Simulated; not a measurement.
# I (I4/mmm): further runs

One crystal, I, is run at these levels: PBE, PBE+D3(BJ), PBE+D3(BJ)-ATM; tasks: relaxation of cell and atoms.

Program: an electronic-structure code. These are calculated values, not measurements. Logs are shortened: lines on timing, memory, paths and dates and some standing lists are left out, and cuts for length are marked.

## 1. The structure

The structure is tetragonal, space group I4/mmm (No. 139). Conventional cell: a = 3.235 Å, b = 3.235 Å, c = 8.530 Å, α = 90.00°, β = 90.00°, γ = 90.00°. I (site symmetry 4/mmm) is surrounded by 4 I at 3.23 Å.

## 2. Relaxation of cell and atoms, PBE

The input, input.yaml:

```yaml
crystal:
  lattice:
    - [-1.617456, 1.617456, 4.264808]
    - [1.617456, -1.617456, 4.264808]
    - [1.617456, 1.617456, -4.264808]
  atoms:
    - { symbol: I, position: [0.0, 0.0, 0.0] }
hamiltonian:
  xc: pbe
  pseudopotentials: { kind: paw }
kpoints:
  mp_grid: { grid: [11, 11, 11] }
scf:
  occupations: { method: fermi_dirac, width: 0.05 }
output:
  forces: true
  stress: true
  eigenvalues: true
relax:
  f_tol: 0.01
  max_steps: 40
  cell: { stress_tol: 0.05 }
```

Potentials or basis: built-in PAW.

Run with:

```
$ dft run input.yaml --threads 2 --pin off --max-ram 5632MiB --backend cpu --events-out ev --progress --plain --runs-dir out
```

Output:

```text
Warning: RAYON_NUM_THREADS=2 ignored (pool sized by the plan → 2); use --threads N
basis.fft_grid_basis auto: the FFT boxes are laid along the combinations [[1, 0, 1], [0, 1, 1], [0, 0, 1]] of the cell's own vectors, 3.235, 3.235 and 4.840 Å long. The dense box has 24×24×36 points. Along the cell's own vectors, as sized, it would have 36×36×36, 2.25 times as many. Of the 16 symmetry operations that the crystal satisfies within crystal.symmetry.tolerance (time reversal apart; of a slab, those that keep its plane) the dense box along the cell's own vectors carries 16, and the one as laid loses 12 of those. basis.fft_grid_basis: typed keeps the cell's own vectors: state it where this run's energies or levels are differenced outside the engine with another run's, or held beside a run that keeps those vectors.
Engine: dft, aarch64-unknown-linux-gnu
Pseudopotentials: kind: paw
Pseudopotential: I, paw, valence charge 17, recommended cutoff 420 eV (normal), I.paw
Functional definition: PBE
  parameter kappa = 0.804
  parameter beta = 0.06672455060314922
  exchange = pbe_x(kappa = kappa, mu = beta*pi^2/3)
  correlation = pbe_c(beta = beta)
Crystal: 1 atoms, lattice volume = 44.630 Å³
Basis set: ecut = 420 eV, 891 PW (Γ), FFT grids on a1+a3, a2+a3, a3, exchange–correlation on 48×48×72 points (8 copies of the dense FFT grid, shifted against one another)
Bands: 13, of which v1, the nominal top of the filled ones, is band 9 counted from 1 (8 counted from 0)
Symmetry: 16 space group operations
Space group: I4/mmm (ITA 139), of the structure as read, at distance tolerance 3.5e-5 Å
k-points: 126 of 1331
Non-local potential: I, projectors of the file, l = 0: 2, l = 1: 2, l = 2: 2, l = 3: 2
PAW form: soft (Blöchl's): semilocal exchange-correlation on the pseudo side does not see the compensation charge
PAW one-centre angular grid: I, 590 points (default); XC on 64 Gauss nodes
Initial density: superposition of atomic densities (neutral atoms: chi_scale 0, normalization atom), corrected by the library's trained network
Initial wavefunctions: pseudopotential atomic-orbital guess
Functional: x = pbe(κ = 0.804, μ = 0.2195149727645171), c = pbe(β = 0.06672455060314922)
SCF iter   1: F=—  HF=-7512.808704 eV  |F-HF|=—  |Δ(HF+E_count)|=         —  Δρ=6.43e-4  dr2=2.17e-4  ethr=1.77e-3  ⟨swp⟩=6.1  Hψ=10930  notcnv=0
preconditioner: auto → LDOS  [metal: Δε(μ)=0.018 eV  Ē_g=12.989 eV  σ=0.050 eV  W_gap=0.09  n_scr=10 (ndim 8)  ℏωp=14.7 eV  f_vac=0.192  D(μ)=0.82/eV (n_scr^D=2)  β→1.0]
SCF iter   2: F=—  HF=-7512.808916 eV  |F-HF|=—  |Δ(HF+E_count)|=   2.13e-4  Δρ=6.28e-4  dr2=1.86e-4  ethr=1.27e-6  ⟨swp⟩=2.2  Hψ=4220  notcnv=0  defer=3
SCF iter   3: F=—  HF=-7512.808807 eV  |F-HF|=—  |Δ(HF+E_count)|=   1.10e-4  Δρ=1.95e-4  dr2=1.75e-5  ethr=1.09e-6  ⟨swp⟩=2.0  Hψ=2562  notcnv=0  defer=3
SCF iter   4: F=—  HF=-7512.808806 eV  |F-HF|=—  |Δ(HF+E_count)|=   9.10e-7  Δρ=4.57e-5  dr2=9.07e-7  ethr=1.03e-7  ⟨swp⟩=2.4  Hψ=2716  notcnv=0  defer=3
SCF iter   5: F=—  HF=-7512.808806 eV  |F-HF|=—  |Δ(HF+E_count)|=   1.67e-7  Δρ=1.63e-5  dr2=1.25e-7  ethr=5.33e-9  ⟨swp⟩=2.0  Hψ=1959  notcnv=0  defer=3
SCF iter   6: F=-7512.808805 eV  HF=-7512.808805 eV  |F-HF|=5.66e-10  |Δ(HF+E_count)|=   5.89e-8  Δρ=1.63e-6  dr2=1.20e-9  ethr=5.88e-10  ⟨swp⟩=5.9  Hψ=7196  notcnv=0
SCF 1 converged in 6 iterations: F = -7512.808805 eV  dr2 = 1.20e-9
relax step   1: F+E_penalty+E_count = -7512.80880548 eV  Δ(F+E_penalty+E_count) = +0.000e0 eV  max|allowed force component| = 0.000e0 eV/Å  Δτ_max = 0.0000 Å  P = +0.144 GPa  Ω = 44.630 Å³  (6 SCF iters, dr2 threshold 1.00e-7 eV, accepted)
Crystal: 1 atoms, lattice volume = 44.891 Å³
Basis set: ecut = 420 eV, 907 PW (Γ), FFT grids on a1+a3, a2+a3, a3, exchange–correlation on 48×48×72 points (8 copies of the dense FFT grid, shifted against one another)
[... 56 lines left out ...]
SCF iter   7: F=-7512.810132 eV  HF=-7512.810132 eV  |F-HF|=9.09e-13  |Δ(HF+E_count)|=  1.32e-10  Δρ=3.52e-8  dr2=9.94e-13  ethr=1.00e-12  ⟨swp⟩=7.0  Hψ=8171  notcnv=0
SCF 7 converged in 7 iterations: F = -7512.810132 eV  dr2 = 9.94e-13
relax step   7: F+E_penalty+E_count = -7512.81013226 eV  Δ(F+E_penalty+E_count) = -2.566e-4 eV  max|allowed force component| = 0.000e0 eV/Å  Δτ_max = 0.0000 Å  P = -0.023 GPa  Ω = 47.858 Å³  stress off target by 3.74e-2 GPa  SCF on the basis re-selected at this cell (its energy is not comparable with the rows above)  (7 SCF iters)
basis re-selected at this cell: Δ(F+E_penalty+E_count) = -2.566e-4 eV, ΔP = +0.001 GPa vs the last step (what re-selecting the basis moved, of the pressure what is left beyond the Pulay correction that the steps carried, after the strain that the cell walked since its last selection, with what the two solves' SCF thresholds leave and, on support functions, any second-order correction that the steps lacked; it is no measure of the basis error at this ecutwfc). This SCF's stress stands 3.74e-2 GPa from its target on what of the cell is left free (relax.cell.stress_tol is 5.00e-2 GPa) and its largest allowed force component is 0.00e0 eV/Å (relax.f_tol is 1.00e-2 eV/Å): within both
SCF converged after 7 iterations
Free energy (F): -7512.810132 eV
Harris-Foulkes:  -7512.810132 eV  (|F-HF|=9.09e-13)
Internal energy: -7512.803570 eV  (E = F + TS)
E sigma→0 (E₀):  -7512.806851 eV
Entropy (-TS):   -0.006562 eV (-6.562 meV/atom)
Fermi energy:    4.216473 eV
--- Per-component energies (eV) ---
  E_band       = -417.463387
  E_kinetic    = 188.042220
  E_local      = -2241.705093  (includes V_loc(G=0)·N_el)
  E_nonlocal   = -92.359293
  E_hartree    = 1134.675647
  E_xc         = -127.659070
  E_vxc        = -127.949160  (∫ρ·V_xc dr)
  E_paw        = -4814.117766  (= ΣΔE_a)
  E_vpaw       = -412.843308  (= ΣTr[D̂ρ^β])
  E_aug_tail   = -0.000009  (compensation charges beyond the density's cutoff)
  E_ewald      = -1559.680206
  E_smearing   = -0.006562  (= −TS)
  E_closure    = -0.000000  (closes the sum)
  Σ components = -7512.810132   (vs F -7512.810132, Δ=0.00e0)
--- Forces (eV/Å), atoms counted from 1 ---
  atom   1  I     -0.00000000     0.00000000    -0.00000000
  max |Σ_I F_I| component: 1.56e-29 eV/Å
--- Stress (GPa, compression-positive) ---
       -0.037413      -0.000000       0.000000
       -0.000000      -0.037413      -0.000000
        0.000000       0.000000       0.004859
  P = ⅓ Tr σ = -0.0233 GPa (-0.233 kbar)
--- Band table (eV; the first three rows and the last of 126) ---
  k-point 0: bands = ["-41.1200", "-41.1005", "-40.8950", "-40.8950", "-40.8352", "-9.5104", "1.6724", "4.9658", "4.9658", "8.2428", "11.5604", "12.0978", "16.6550"]
  k-point 1: bands = ["-41.1171", "-41.1013", "-40.8955", "-40.8955", "-40.8341", "-9.3514", "1.8149", "4.2751", "4.2794", "8.5183", "12.6375", "13.0945", "14.7458"]
  k-point 2: bands = ["-41.1091", "-41.1038", "-40.8966", "-40.8966", "-40.8312", "-8.8961", "2.2100", "2.9583", "2.9719", "9.2228", "13.1634", "13.5866", "14.5991"]
  k-point 125: bands = ["-41.1185", "-41.1009", "-40.8955", "-40.8950", "-40.8346", "-9.3647", "0.7903", "4.1509", "4.9736", "11.6102", "12.4710", "12.5394", "15.2942"]
--- Relaxed structure (6 steps of the walk, 6 accepted, 1 SCFs on fresh bases) ---
  F+E_penalty+E_count = -7512.81013226 eV   max|allowed force component| = 0.000e0 eV/Å   (the final SCF, on the basis selected at the relaxed cell)
  cell:  # Å, volume = 47.8576 Å³
    - [-1.6205665687799686, 1.6205665687799686, 4.555717837037768]
    - [1.6205665687799686, -1.6205665687799686, 4.555717837037768]
    - [1.6205665687799686, 1.6205665687799686, -4.555717837037768]
  atoms:
    - { symbol: I, position: [0.0, 0.0, 0.0] }
```

It took 17 s on 2 threads of Arm Neoverse V1, shared host; peak memory 0.37 GiB.

Results:

```yaml
Free_energy: -7512.8101 eV
Relaxed_volume: 47.86 Å³/atom
Relaxed_cell: a = 5.100 Å, b = 5.100 Å, c = 5.100 Å, α = 142.94°, β = 142.94°, γ = 53.41°
Space_group_after_relaxing_to_0.05_Å: I4/mmm (No. 139)
Energy_gained_by_relaxing: 1.3 meV/atom
Ionic_steps: 7
Pressure_after_relaxing: 0.0 GPa
Band_gap_on_the_k_mesh: none (metal or under the smearing width)
```

The path:
```csv
step,energy change (eV),largest force (eV/Å),volume (Å³)
1,0.0000,0.0000,44.63
2,-0.0002,0.0000,44.89
3,-0.0005,0.0000,45.58
4,-0.0008,0.0000,46.47
5,-0.0010,0.0000,47.45
6,-0.0011,0.0000,47.86
7,-0.0013,0.0000,47.86
```

Final structure:
```
I
1.0
    -1.62057    1.62057    4.55572
     1.62057   -1.62057    4.55572
     1.62057    1.62057   -4.55572
I
1
Direct
  0.00000 0.00000 0.00000
```

Levels at points of the mesh, in eV from the Fermi level:
```tsv
k point	band 6	band 7	band 8	band 9	band 10	band 11
(0.00, 0.00, 0.00)	-13.73	-2.54	0.75	0.75	4.03	7.34
```

Caveat: the plane-wave basis is chosen anew once the cell has moved, so the energies of steps on either side of that aren't comparable; an odd number of electrons without spin polarisation forces a metal; a magnetic or distorted state may lie lower. Spin-orbit coupling is left out, which matters for the levels of I.

## 3. Relaxation of cell and atoms, PBE+D3(BJ)

input.yaml, as its differences from that of step 2:

```diff
@@ -10,2 +10,3 @@
   pseudopotentials: { kind: paw }
+  dispersion: d3bj
 kpoints:
```

Potentials or basis: built-in PAW.

Run with:

```
$ dft run input.yaml --threads 2 --pin off --max-ram 5632MiB --backend cpu --events-out ev --progress --plain --runs-dir out
```

It took 15 s on 2 threads of Arm Neoverse V1, shared host; peak memory 0.37 GiB.

It converged, with:

```
Free energy                            : -7513.1260 eV
Relaxed volume                         : 37.53 Å³/atom
Relaxed cell                           : a = 4.307 Å, b = 4.307 Å, c = 4.307 Å, α = 136.37°, β = 136.37°, γ = 63.40°
Space group after relaxing (to 0.05 Å) : I4/mmm (No. 139)
Energy gained by relaxing              : 36.8 meV/atom
Ionic steps                            : 6
Pressure after relaxing                : 0.0 GPa
Band gap on the k mesh                 : none (metal or under the smearing width)
```

The path:
| step | energy change (eV) | largest force (eV/Å) | volume (Å³) |
| --- | --- | --- | --- |
| 1 | 0.0000 | 0.0000 | 44.63 |
| 2 | -0.0113 | 0.0000 | 42.75 |
| 3 | -0.0264 | 0.0000 | 40.25 |
| 4 | -0.0362 | 0.0000 | 38.16 |
| 5 | -0.0373 | 0.0000 | 37.53 |
| 6 | -0.0368 | 0.0000 | 37.53 |

Final structure:
```
I
1.0
    -1.60025    1.60025    3.66399
     1.60025   -1.60025    3.66399
     1.60025    1.60025   -3.66399
I
1
Direct
  0.00000 0.00000 0.00000
```

Levels at points of the mesh, in eV from the Fermi level:
```
           k point  band 5  band 6  band 7  band 8  band 9  band 10  band 11  band 12
(0.00, 0.00, 0.00)  -45.13  -14.11   -1.65    0.96    0.96     4.86     7.59     8.48
```

Caveat: the volume moved by over 15 %; the plane-wave basis is chosen anew once the cell has moved, so the energies of steps on either side of that aren't comparable; an odd number of electrons without spin polarisation forces a metal; a magnetic or distorted state may lie lower; pairwise dispersion overbinds metals, which lowers pressure and volume. Spin-orbit coupling is left out, which matters for the levels of I.

## 4. Relaxation of cell and atoms, PBE+D3(BJ)-ATM

input.yaml, as its differences from that of step 3:

```diff
@@ -10,3 +10,3 @@
   pseudopotentials: { kind: paw }
-  dispersion: d3bj
+  dispersion: d3bjatm
 kpoints:
```

Run with:

```
$ dft run input.yaml --threads 2 --pin off --max-ram 5632MiB --backend cpu --events-out ev --progress --plain --runs-dir out
```

It took 14 s on 2 threads of Arm Neoverse V1, shared host; peak memory 0.37 GiB.

The run converged. Its results:

```yaml
Free_energy: -7513.1120 eV
Relaxed_volume: 37.86 Å³/atom
Relaxed_cell: a = 4.329 Å, b = 4.329 Å, c = 4.329 Å, α = 136.57°, β = 136.57°, γ = 63.11°
Space_group_after_relaxing_to_0.05_Å: I4/mmm (No. 139)
Energy_gained_by_relaxing: 32.6 meV/atom
Ionic_steps: 6
Pressure_after_relaxing: 0.0 GPa
Band_gap_on_the_k_mesh: none (metal or under the smearing width)
```

The path:
```tsv
step	energy change (eV)	largest force (eV/Å)	volume (Å³)
1	0.0000	0.0000	44.63
2	-0.0100	0.0000	42.86
3	-0.0240	0.0000	40.35
4	-0.0325	0.0000	38.26
5	-0.0331	0.0000	37.86
6	-0.0326	0.0000	37.86
```

Final structure:
```
I
1.0
    -1.60174    1.60174    3.68882
     1.60174   -1.60174    3.68882
     1.60174    1.60174   -3.68882
I
1
Direct
  0.00000 0.00000 0.00000
```

Levels at points of the mesh, in eV from the Fermi level:
```tsv
k point	band 6	band 7	band 8	band 9	band 10	band 11
(0.00, 0.00, 0.00)	-14.09	-1.69	0.95	0.95	4.82	7.58
```

Caveat: the volume moved by over 15 %; the plane-wave basis is chosen anew once the cell has moved, so the energies of steps on either side of that aren't comparable; an odd number of electrons without spin polarisation forces a metal; a magnetic or distorted state may lie lower; pairwise dispersion overbinds metals, which lowers pressure and volume.

## 5. Overview

| level | gap on the mesh (eV) | pressure (GPa) | relaxed volume (Å³/atom) |
| --- | --- | --- | --- |
| PBE | none | 0.0 | 47.86 |
| PBE+D3(BJ) | none | 0.0 | 37.53 |
| PBE+D3(BJ)-ATM | none | 0.0 | 37.86 |

Alike in all rows: task relaxation of cell and atoms; potentials or basis built-in PAW; no spin polarisation; cell relaxed; k mesh 11 × 11 × 11; cutoff (eV) 420; smearing fermi-dirac 0.05 eV.

Caveats: the plane-wave basis is chosen anew once the cell has moved, so the energies of steps on either side of that aren't comparable; an odd number of electrons without spin polarisation forces a metal; a magnetic or distorted state may lie lower; the volume moved by over 15 % (some runs); pairwise dispersion overbinds metals, which lowers pressure and volume (some runs).

Absolute energies hang on the potentials; compare differences alone.
